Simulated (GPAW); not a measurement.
# SnS2 (Berndtite-2T) (P-3m1) in GPAW: notebook

Aim: see how the results for SnS2 (Berndtite-2T) move with the level of theory and the settings. Levels: revPBE+D4, OLYP, PBEsol0. Tasks: relaxation of cell and atoms, single point.

All numbers are computed with GPAW 26.7.0; they aren't measurements. Logs are shortened: lines on timing, memory, paths and dates and some standing lists are left out, and cuts for length are marked. The log counts tension as positive stress, the text compression.

**1. The structure**

The structure is trigonal, space group P-3m1 (No. 164). The conventional cell has a = 3.639 Å, b = 3.639 Å, c = 5.868 Å, α = 90.00°, β = 90.00°, γ = 120.00°. Sn (site symmetry -3m) is surrounded by 6 S at 2.56 Å. S (site symmetry 3m) has 3 Sn at 2.56 Å as nearest neighbours.

**2. Relaxation of cell and atoms, revPBE+D4**

Input file run.py:

```python
from ase.calculators.mixing import SumCalculator
from ase.filters import FrechetCellFilter
from ase.io import write
from ase.optimize import BFGS
from ase.spacegroup import crystal
from dftd4.ase import DFTD4
from gpaw import GPAW, PW

# Sn 1a
# S 2d
atoms = crystal(['Sn', 'S'],
                basis=[[0.0, 0.0, 0.0],
                       [0.6666666667, 0.3333333333, 0.75]],
                spacegroup=164, setting=1,  # P-3m1
                cellpar=[3.639, 3.639, 5.868, 90.0, 90.0, 120.0],
                primitive_cell=True)

calc = GPAW(mode=PW(600),
            xc='revPBE',
            kpts={'size': (6, 6, 3), 'gamma': True},
            occupations={'name': 'fermi-dirac', 'width': 0.05},
            nbands=24,
            convergence={'density': 1e-05, 'energy': 1e-05},
            maxiter=150,
            txt='gpaw.txt')
atoms.calc = SumCalculator([calc, DFTD4(method='revpbe')])
opt = BFGS(FrechetCellFilter(atoms), trajectory='relax.traj', logfile='-')
done = opt.run(fmax=0.01, steps=100)
calc.write('gs.gpw')
write('result.traj', atoms)
print('Converged:', done)
print('Cell:', atoms.cell.cellpar().round(4))
print('Volume:', round(atoms.get_volume(), 4))
print(atoms.get_scaled_positions().round(5))
```

Potentials or basis: the program's PAW data sets (release 1.2.1) made for this functional, pw.

The run is started by

```sh
$ OMP_NUM_THREADS=1 python run.py
```

gpaw.txt:

```text
__  _  _
 | _ |_)|_||  |
 |__||  | ||/\| - 26.7.0

Input parameters:
  mode=PW(ecut=600.0),
  convergence={'density': 1e-05, 'energy': 1e-05},
  kpts=MonkhorstPack(size=(6, 6, 3), gamma=True),
  maxiter=150,
  nbands=24,
  occupations=Occupations(name='fermi-dirac', width=0.05),
  xc=XC(name='revPBE')

Diagonalizing LCAO Hamiltonian
Converting LCAO to pw mode

            S

         S

       Sn

Atoms  # Å, Bohr magnetons
|   | symbol |         x |        y |        z |    initial magnetic moments |
|---|--------|-----------|----------|----------|-----------------------------|
| 0 |     Sn |  0.000000 | 0.000000 | 0.000000 | ( 0.0000,  0.0000,  0.0000) |
| 1 |      S |  1.819500 | 1.050489 | 4.401000 | ( 0.0000,  0.0000,  0.0000) |
| 2 |      S | -0.000000 | 2.100978 | 1.467000 | ( 0.0000,  0.0000,  0.0000) |

Unit cell  # Å
| periodic |         x |        y |        z |  lengths |     angles |
|----------|-----------|----------|----------|----------|------------|
|      yes |  3.639000 | 0.000000 | 0.000000 | 3.639000 |  90.000000 |
|      yes | -1.819500 | 3.151466 | 0.000000 | 3.639000 |  90.000000 |
|      yes |  0.000000 | 0.000000 | 5.868000 | 5.868000 | 120.000000 |

Number of symmetries: 12
Symmetry operations  # r_c * U_cc + t_c -> r_c
|    | kind |            matrix            |
|----|------|------------------------------|
|  0 |  σ   |  1, 1, 0,  0,-1, 0,  0, 0, 1 |
|  1 |  S6  |  1, 1, 0, -1, 0, 0,  0, 0,-1 |
|  2 |  E   |  1, 0, 0,  0, 1, 0,  0, 0, 1 |
|  3 |  C2  |  1, 0, 0, -1,-1, 0,  0, 0,-1 |
|  4 |  C2  |  0, 1, 0,  1, 0, 0,  0, 0,-1 |
|  5 |  C3  |  0, 1, 0, -1,-1, 0,  0, 0, 1 |
|  6 |  S6  |  0,-1, 0,  1, 1, 0,  0, 0,-1 |
|  7 |  σ   |  0,-1, 0, -1, 0, 0,  0, 0, 1 |
|  8 |  σ   | -1, 0, 0,  1, 1, 0,  0, 0, 1 |
|  9 |  i   | -1, 0, 0,  0,-1, 0,  0, 0,-1 |
| 10 |  C3  | -1,-1, 0,  1, 0, 0,  0, 0, 1 |
| 11 |  C2  | -1,-1, 0,  0, 1, 0,  0, 0,-1 |

BZ-sampling:
  Number of BZ points: 108
  Number of IBZ points: 17

  Monkhorst-Pack size: [6, 6, 3]
  Monkhorst-Pack shift: [0.08333333333333333, 0.08333333333333333, 0.0]

K-points  # in reciprocal-cell coordinates
|     |                                coordinates |     weight |
|-----|--------------------------------------------|------------|
|   0 | (  0.00000000,   0.00000000,   0.00000000) | 0.00925926 |
|   1 | (  0.00000000,   0.00000000,   0.33333333) | 0.01851852 |
|   2 | (  0.16666667,   0.00000000,  -0.33333333) | 0.05555556 |
|   3 | (  0.16666667,   0.00000000,   0.00000000) | 0.05555556 |
|   4 | (  0.16666667,   0.00000000,   0.33333333) | 0.05555556 |
|   5 | (  0.33333333,  -0.16666667,   0.00000000) | 0.05555556 |
|   6 | (  0.33333333,  -0.16666667,   0.33333333) | 0.11111111 |
|   7 | (  0.33333333,   0.00000000,  -0.33333333) | 0.05555556 |
|   8 | (  0.33333333,   0.00000000,   0.00000000) | 0.05555556 |
|   9 | (  0.33333333,   0.00000000,   0.33333333) | 0.05555556 |
| ... |                                            |            |
[... 191 lines left out ...]
        S

       Sn

Atoms  # Å, Bohr magnetons
|   | symbol |         x |         y |         z |    initial magnetic moments |
|---|--------|-----------|-----------|-----------|-----------------------------|
| 0 |     Sn | -0.000000 | -0.000000 | -0.000000 | ( 0.0000,  0.0000,  0.0000) |
| 1 |      S |  1.820327 |  1.050966 |  4.398473 | ( 0.0000,  0.0000,  0.0000) |
| 2 |      S | -0.000000 |  2.101933 |  1.470652 | ( 0.0000,  0.0000,  0.0000) |

Unit cell  # Å
| periodic |         x |         y |         z |  lengths |     angles |
|----------|-----------|-----------|-----------|----------|------------|
|      yes |  3.640654 | -0.000000 |  0.000000 | 3.640654 |  90.000000 |
|      yes | -1.820327 |  3.152899 | -0.000000 | 3.640654 |  90.000000 |
|      yes |  0.000000 | -0.000000 |  5.869125 | 5.869125 | 120.000000 |

Number of symmetries: 12
Symmetry operations  # r_c * U_cc + t_c -> r_c
|    | kind |            matrix            |
|----|------|------------------------------|
|  0 |  σ   |  1, 1, 0,  0,-1, 0,  0, 0, 1 |
[... 32 lines left out ...]
| ... |                                            |            |
[... 178 lines left out ...]
Forces  # eV/Ang
|        x |        y |        z |
|----------|----------|----------|
| -0.00000 | -0.00000 |  0.00000 |  # Sn   0
| -0.00000 |  0.00000 | -0.17574 |  # S    1
|  0.00000 | -0.00000 |  0.17574 |  # S    2

Diagonalizing LCAO Hamiltonian
Converting LCAO to pw mode

            S

        S

       Sn

Atoms  # Å, Bohr magnetons
|   | symbol |         x |        y |         z |    initial magnetic moments |
|---|--------|-----------|----------|-----------|-----------------------------|
| 0 |     Sn |  0.000000 | 0.000000 | -0.000000 | ( 0.0000,  0.0000,  0.0000) |
| 1 |      S |  1.822863 | 1.052430 |  4.386325 | ( 0.0000,  0.0000,  0.0000) |
| 2 |      S | -0.000000 | 2.104861 |  1.482474 | ( 0.0000,  0.0000,  0.0000) |

Unit cell  # Å
| periodic |         x |         y |         z |  lengths |     angles |
|----------|-----------|-----------|-----------|----------|------------|
|      yes |  3.645726 | -0.000000 |  0.000000 | 3.645726 |  90.000000 |
|      yes | -1.822863 |  3.157291 | -0.000000 | 3.645726 |  90.000000 |
|      yes |  0.000000 | -0.000000 |  5.868799 | 5.868799 | 120.000000 |
[... 222 lines left out ...]
        S

       Sn

Atoms  # Å, Bohr magnetons
|   | symbol |         x |        y |        z |    initial magnetic moments |
|---|--------|-----------|----------|----------|-----------------------------|
| 0 |     Sn |  0.000000 | 0.000000 | 0.000000 | ( 0.0000,  0.0000,  0.0000) |
| 1 |      S |  1.823008 | 1.052514 | 4.380824 | ( 0.0000,  0.0000,  0.0000) |
| 2 |      S | -0.000000 | 2.105028 | 1.483687 | ( 0.0000,  0.0000,  0.0000) |

Unit cell  # Å
| periodic |         x |         y |         z |  lengths |     angles |
|----------|-----------|-----------|-----------|----------|------------|
|      yes |  3.646016 | -0.000000 |  0.000000 | 3.646016 |  90.000001 |
|      yes | -1.823008 |  3.157543 | -0.000000 | 3.646016 |  89.999999 |
|      yes |  0.000000 | -0.000000 |  5.864511 | 5.864511 | 120.000006 |
[... 1645 lines left out ...]
        S

       Sn

Atoms  # Å, Bohr magnetons
|   | symbol |         x |        y |        z |    initial magnetic moments |
|---|--------|-----------|----------|----------|-----------------------------|
| 0 |     Sn |  0.000000 | 0.000000 | 0.000000 | ( 0.0000,  0.0000,  0.0000) |
| 1 |      S |  1.823887 | 1.053019 | 4.187072 | ( 0.0000,  0.0000,  0.0000) |
| 2 |      S | -0.000003 | 2.106043 | 1.474800 | ( 0.0000,  0.0000,  0.0000) |

Unit cell  # Å
| periodic |         x |         y |         z |  lengths |     angles |
|----------|-----------|-----------|-----------|----------|------------|
|      yes |  3.647778 | -0.000004 | -0.000001 | 3.647778 |  89.999980 |
|      yes | -1.823893 |  3.159066 |  0.000001 | 3.647778 |  90.000020 |
|      yes | -0.000001 |  0.000001 |  5.661872 | 5.661872 | 120.000139 |
[... 220 lines left out ...]
        S

       Sn

Atoms  # Å, Bohr magnetons
|   | symbol |         x |        y |        z |    initial magnetic moments |
|---|--------|-----------|----------|----------|-----------------------------|
| 0 |     Sn |  0.000000 | 0.000000 | 0.000000 | ( 0.0000,  0.0000,  0.0000) |
| 1 |      S |  1.825369 | 1.053875 | 4.180743 | ( 0.0000,  0.0000,  0.0000) |
| 2 |      S | -0.000003 | 2.107754 | 1.474442 | ( 0.0000,  0.0000,  0.0000) |

Unit cell  # Å
| periodic |         x |         y |         z |  lengths |     angles |
|----------|-----------|-----------|-----------|----------|------------|
|      yes |  3.650741 | -0.000004 | -0.000001 | 3.650741 |  89.999973 |
|      yes | -1.825374 |  3.161633 |  0.000001 | 3.650741 |  90.000027 |
|      yes | -0.000001 |  0.000001 |  5.655185 | 5.655185 | 120.000117 |
[... 220 lines left out ...]
        S

       Sn

Atoms  # Å, Bohr magnetons
|   | symbol |         x |        y |        z |    initial magnetic moments |
|---|--------|-----------|----------|----------|-----------------------------|
| 0 |     Sn |  0.000000 | 0.000000 | 0.000000 | ( 0.0000,  0.0000,  0.0000) |
| 1 |      S |  1.825664 | 1.054046 | 4.177927 | ( 0.0000,  0.0000,  0.0000) |
| 2 |      S | -0.000003 | 2.108095 | 1.474981 | ( 0.0000,  0.0000,  0.0000) |

Unit cell  # Å
| periodic |         x |         y |         z |  lengths |     angles |
|----------|-----------|-----------|-----------|----------|------------|
|      yes |  3.651331 | -0.000004 | -0.000001 | 3.651331 |  89.999974 |
|      yes | -1.825669 |  3.162144 |  0.000001 | 3.651331 |  90.000026 |
|      yes | -0.000001 |  0.000001 |  5.652908 | 5.652908 | 120.000113 |
[... 208 lines left out ...]
Forces  # eV/Ang
|        x |        y |        z |
|----------|----------|----------|
|  0.00000 |  0.00000 |  0.00000 |  # Sn   0
| -0.00000 |  0.00000 |  0.02358 |  # S    1
|  0.00000 | -0.00000 | -0.02358 |  # S    2

# Writing to gs.gpw (mode='')
```

Run time: 4 min. Hardware: 1 thread of Intel Xeon Platinum 8488C (Sapphire Rapids), shared host; peak memory 0.25 GiB.

Results:

```
Free energy                            : -14.3474 eV
Relaxed volume                         : 21.76 Å³/atom
Relaxed cell                           : a = 3.651 Å, b = 3.651 Å, c = 5.653 Å, α = 90.00°, β = 90.00°, γ = 120.00°
Space group after relaxing (to 0.05 Å) : P-3m1 (No. 164)
Energy gained by relaxing              : 4.6 meV/atom
Ionic steps                            : 13
Pressure after relaxing                : 0.0 GPa
Band gap on the k mesh                 : 1.26 eV, indirect (least direct gap 1.73 eV)
Dispersion energy per atom             : -0.658 eV
```

Forces in eV/Å, atoms in the order of the input:
```
Sn   0.000  0.000  0.000
S    0.000  0.000 -0.003
S    0.000  0.000  0.003
```

Step by step:
| step | energy change (eV) | largest force (eV/Å) | pressure (GPa) | volume (Å³) |
| --- | --- | --- | --- | --- |
| 1 | 0.0000 | 0.2359 | 0.55 | 67.30 |
| 2 | -0.0017 | 0.1862 | 0.30 | 67.37 |
| 3 | -0.0045 | 0.0283 | -0.48 | 67.55 |
| 4 | -0.0049 | 0.0118 | -0.54 | 67.51 |
| 5 | -0.0084 | 0.0957 | -0.79 | 66.83 |
| 6 | -0.0109 | 0.1317 | -0.62 | 65.96 |
| 7 | -0.0125 | 0.0923 | -0.13 | 65.23 |
| 8 | -0.0130 | 0.0317 | 0.18 | 65.08 |
| 9 | -0.0132 | 0.0054 | 0.24 | 65.12 |
| 10 | -0.0134 | 0.0132 | 0.25 | 65.17 |
| 11 | -0.0137 | 0.0223 | 0.16 | 65.24 |
| 12 | -0.0138 | 0.0123 | 0.05 | 65.27 |
| 13 | -0.0138 | 0.0026 | 0.00 | 65.27 |

Final structure:
```xyz
3
Lattice="3.6513 0.0000 0.0000 -1.8257 3.1621 0.0000 0.0000 0.0000 5.6529" Properties=species:S:1:pos:R:3 pbc="T T T"
Sn    0.0000    0.0000    0.0000
S     1.8257    1.0540    4.1779
S     0.0000    2.1081    1.4750
```

Caveat: the real-space grid changes only in steps as the cell moves; spin-orbit coupling is left out, which moves the levels of the heavy elements; an odd mesh through Γ misses points on the zone boundary, where band edges often lie.

(Continued in part 2 of 2.)
